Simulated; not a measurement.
## TaIn2S2: projected density of states with RPBE

Slab: TaIn2S2, a slab with vacuum.

```
In S Ta
1.0
     3.31575    0.00000    0.00000
    -1.65788    2.87152    0.00000
     0.00000    0.00000   23.83041
In S Ta
2 2 1
Direct
  0.66667 0.33333 0.31472
  0.66667 0.33333 0.68528
  0.66667 0.33333 0.43482
  0.66667 0.33333 0.56518
  0.00000 0.00000 0.50000
```

The cell isn't the ideal one: the (0 0 1) slab of TaInS2, cut from the database cell, not relaxed.

| Quantity | Value |
| --- | --- |
| Program | unnamed code |
| Task | projected density of states |
| Functional | RPBE |
| Potentials or basis | built-in PAW |
| Cutoff | 420 eV (not typed: the program's choice for these potentials) |
| k mesh | 9 × 9 × 1 |
| Occupations | fermi-dirac, width 0.05 eV |
| Spin | no spin polarisation |
| Boundary along the surface normal | dipole_correction |
| Miller | [0, 0, 1] |
| Bulk formula | TaInS2 |

```yaml
Largest_force: 0.537 eV/Å
Band_gap_on_the_k_mesh: none (metal or under the smearing width)
Density_of_states_at_the_Fermi_level: 1.07 states/eV per cell
Work_function_of_the_upper_face: 3.32 eV
Work_function_of_the_lower_face: 3.32 eV
Dipole_across_the_slab: 0.000 e·Å
```

Forces in eV/Å, atoms in the order of the input:
```
In   0.000  0.000  0.096
S    0.000  0.000 -0.537
Ta   0.000  0.000  0.000
S    0.000  0.000  0.537
In   0.000  0.000 -0.096
```

Levels at points of the mesh, in eV from the Fermi level:
| k point | band 22 | band 23 | band 24 | band 25 | band 26 | band 27 | band 28 | band 29 |
| --- | --- | --- | --- | --- | --- | --- | --- | --- |
| (0.00, 0.00, 0.00) | -3.00 | -1.96 | -1.96 | -0.84 | 0.88 | 1.44 | 2.73 | 2.73 |

States per cell in windows of 1 eV (zero at the Fermi level; states under -8 eV left out):
```csv
from (eV),total,S 3p,In 5p,Ta 5d,In 5s,Ta 6s,S 3s
-8.0,0.58,0.13,0.09,0.02,0.32,0.01,0.01
-7.0,1.68,0.68,0.27,0.19,0.41,0.07,0.03
-6.0,3.74,2.01,0.34,0.59,0.52,0.13,0.09
-5.0,2.30,1.17,0.24,0.35,0.41,0.04,0.06
-4.0,3.35,1.96,0.32,0.62,0.35,0.01,0.03
-3.0,3.97,2.45,0.47,0.56,0.36,0.01,0.03
-2.0,0.85,0.12,0.37,0.10,0.24,0.00,0.01
-1.0,2.52,0.25,0.76,1.18,0.21,0.03,0.01
0.0,1.55,0.13,0.82,0.26,0.24,0.01,0.04
1.0,1.96,0.12,1.22,0.25,0.16,0.01,0.09
2.0,3.78,0.53,1.21,1.43,0.18,0.03,0.08
3.0,5.61,0.74,1.39,2.07,0.18,0.06,0.12
4.0,4.24,0.56,0.99,0.88,0.12,0.14,0.07
5.0,3.93,0.30,0.94,0.37,0.10,0.23,0.07
6.0,3.58,0.13,0.74,0.10,0.04,0.17,0.04
7.0,0.36,0.00,0.12,0.00,0.02,0.01,0.00
```

Run time: 7.7 s on 4 threads of Arm Neoverse V2, with other jobs on the host, peak memory 0.62 GiB.

Caveat: the PAW data sets come from PBE, with cores solved anew for the run's functional, which leaves a small shift of forces and pressure; the density of states is complete only up to the lowest level of the last band computed. Spin-orbit coupling is left out, which matters for the levels of Ta.
